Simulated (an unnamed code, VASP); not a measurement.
## HfS2: VASP and the unnamed code over several settings

```
CELL_PARAMETERS angstrom
3.68756 0.00000 0.00000
-1.84378 3.19352 0.00000
0.00000 0.00000 6.13525
ATOMIC_POSITIONS crystal
Hf 0.00000 0.00000 0.00000
S 0.33333 0.66667 0.23605
S 0.66667 0.33333 0.76395
```

Change from the starting cell: volume scaled by 1.04.

Single points on this cell with VASP 6.6.1 and the unnamed code. Each row is one pair of runs. Alike in all rows: spin: off; k mesh: 8 × 8 × 5; smearing: fermi-dirac, width 0.05 eV; VASP's potentials, cutoff: VASP PAW PBE potentials, release 64 (Hf_pv, S), 520 eV.

```csv
level,"unnamed code's potentials, cutoff","gap on the k mesh at the Fermi level (eV), VASP","gap on the k mesh at the Fermi level (eV), the unnamed code","least direct gap on the mesh (eV), VASP","least direct gap on the mesh (eV), the unnamed code","pressure (GPa), VASP","pressure (GPa), the unnamed code"
PBE,"unnamed-code PAW, 420 eV",1.25,1.24,1.94,1.93,-2.2,-1.7
PBE,"PseudoDojo standard (PBE files), 789 eV",1.25,1.26,1.94,1.95,-2.2,-1.8
PBEsol,"unnamed-code PAW, 420 eV",1.17,1.15,1.86,1.85,-5.2,-4.8
```

Gap on the k mesh at the fermi level (eV): the two programs differ by at most 0.014; least direct gap on the mesh (eV): the two programs differ by at most 0.012; pressure (GPa): the two programs differ by at most 0.55.

Caveats: spin-orbit coupling is left out, which moves the levels of the heavy elements (some rows); this functional lacks dispersion, which binds the layers, so the pressure and a relaxed spacing across them are unreliable (some rows); an odd mesh through Γ misses points on the zone boundary, where band edges often lie (VASP); the PAW data sets were made with another functional, which shifts forces and pressure a little (VASP); odd divisions of the mesh miss points on the zone boundary, where band edges often lie, so the gap on the mesh can be too wide (unnamed code); the PAW data sets come from PBE, with cores solved anew for the run's functional, which leaves a small shift of forces and pressure (unnamed code).

Wall times: PBEsol single point in the unnamed code, 3.9 s on one thread; PBE single point in the unnamed code (2 runs), 3.2 to 4.7 s each on 1 to 2 threads. They ran on various Arm Neoverse and Intel Xeon processors. The hosts were shared, so the times are rough. The unnamed code was a development build.
